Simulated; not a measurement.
**LuBi2ClO4: the band gap up the ladder of functionals**

The task here is to estimate one member of a computed series from the others.

The runs shown are made with an electronic-structure code. PAW datasets, plane waves. Calculated at 0 K for a non-magnetic cell.

## The cell

The cell was relaxed beforehand with r2SCAN+rVV10.

Space group P4/mmm (No. 123), tetragonal; conventional cell a = 3.817 Å, c = 8.844 Å, 16.11 Å³ an atom. Around Lu lie 8 O at 2.33 Å; around Bi lie 4 O at 2.21 Å; around Cl lie 8 Bi at 3.33 Å and 8 O at 3.62 Å and 4 Cl at 3.82 Å; around O lie 2 Bi at 2.21 Å and 2 Lu at 2.33 Å.

The structure in full:

```cif
data_structure
_symmetry_space_group_name_H-M 'P4/mmm'
_symmetry_Int_Tables_number 123
_cell_length_a 3.8174
_cell_length_b 3.8174
_cell_length_c 8.8435
_cell_angle_alpha 90.000
_cell_angle_beta 90.000
_cell_angle_gamma 90.000
_cell_volume 128.87
loop_
_atom_site_label
_atom_site_type_symbol
_atom_site_symmetry_multiplicity
_atom_site_Wyckoff_symbol
_atom_site_fract_x
_atom_site_fract_y
_atom_site_fract_z
_atom_site_occupancy
Lu1 Lu 1 a 0.00000 0.00000 0.00000 1
Bi1 Bi 2 h 0.50000 0.50000 0.72140 1
Cl1 Cl 1 b 0.00000 0.00000 0.50000 1
O1 O 4 i 0.50000 0.00000 0.84844 1
```

Set-up of the first run:

input.yaml reads:

```yaml
crystal:
  lattice:
    - [3.8173745751, 0.0, 0.0]
    - [0.0, 3.8173745751, 0.0]
    - [0.0, 0.0, 8.8435371499]
  atoms:
    - { symbol: Lu, position: [0.0, 0.0, 0.0] }
    - { symbol: Bi, position: [0.5, 0.5, 0.7213972188] }
    - { symbol: Bi, position: [0.5, 0.5, 0.2786027812] }
    - { symbol: Cl, position: [0.0, 0.0, 0.5] }
    - { symbol: O, position: [0.5, 0.0, 0.8484371108] }
    - { symbol: O, position: [0.0, 0.5, 0.8484371108] }
    - { symbol: O, position: [0.5, 0.0, 0.1515628892] }
    - { symbol: O, position: [0.0, 0.5, 0.1515628892] }
kpoints:
  mp_grid: { grid: [6, 6, 4] }
  band_path:
    path:
      - [[0.0, 0.0, 0.0], [1.593242590439e-51, 0.5, 0.0], [0.5, 0.5, 0.0], [0.0, 0.0, 0.0], [0.0, 0.0, 0.5], [1.593242590439e-51, 0.5, 0.5], [0.5, 0.5, 0.5], [0.0, 0.0, 0.5]]
      - [[1.593242590439e-51, 0.5, 0.0], [1.593242590439e-51, 0.5, 0.5]]
      - [[0.5, 0.5, 0.0], [0.5, 0.5, 0.5]]
    npoints: 10
hamiltonian:
  xc: pbe
scf:
  occupations: { method: fermi_dirac, width: 0.02 }
  n_extra_bands: 6
output:
  forces: true
  stress: true
  eigenvalues: true
```

Launch:

```console
$ dft run input.yaml --threads 2 --pin off --max-ram 20275MiB --backend cpu --events-out ev --progress --plain --runs-dir out
```

Among the steps run: PBE band path; r2SCAN at the same geometry; HSE06 at the same geometry; Single point with PBE+SOC; PBE0 at the same geometry.

One of the session's tables, all rows but one given; the rest of the session is left out.

| level | gap (eV) |
| --- | --- |
| PBE | 1.32 |
| r2SCAN | 1.79 |
| HSE06 | 2.45 |
| PBE+SOC | ? |
| PBE0 | 3.14 |

**Question.** Estimate the row for PBE+SOC.

**Answer.** gap (eV): 1.17. In the column «gap (eV)» it is the lowest.

Meshes: PBE 6×6×4, r2SCAN 6×6×4, HSE06 4×4×2, PBE+SOC 6×6×4, PBE0 4×4×2

PBE reaches 54 % of the HSE06 value, and r2SCAN 73 %. PBE0 lies 0.68 eV above HSE06, which differs from it by screening the long-range exchange.

To keep in mind: Warnings in the runs' records: stress exchange threshold loose, stress scf threshold loose.

Run times: 5 timed runs behind this (inputs of 8 atoms) took 11 to 76 s of wall time each (median 17 s), on 2 threads of AMD EPYC 7R13 (Zen 3), plus one NVIDIA H100 GPU for 3 of the runs. Of these: PBE band structure, 11 s on 2 threads; r2SCAN single point, 14 s on 2 threads; HSE06 single point, 33 s on one NVIDIA H100 GPU, with 2 threads; PBE0 single point, 76 s on one NVIDIA H100 GPU, with 2 threads. Each time covers all that its run computed. The hosts were shared, and the program was a development build.
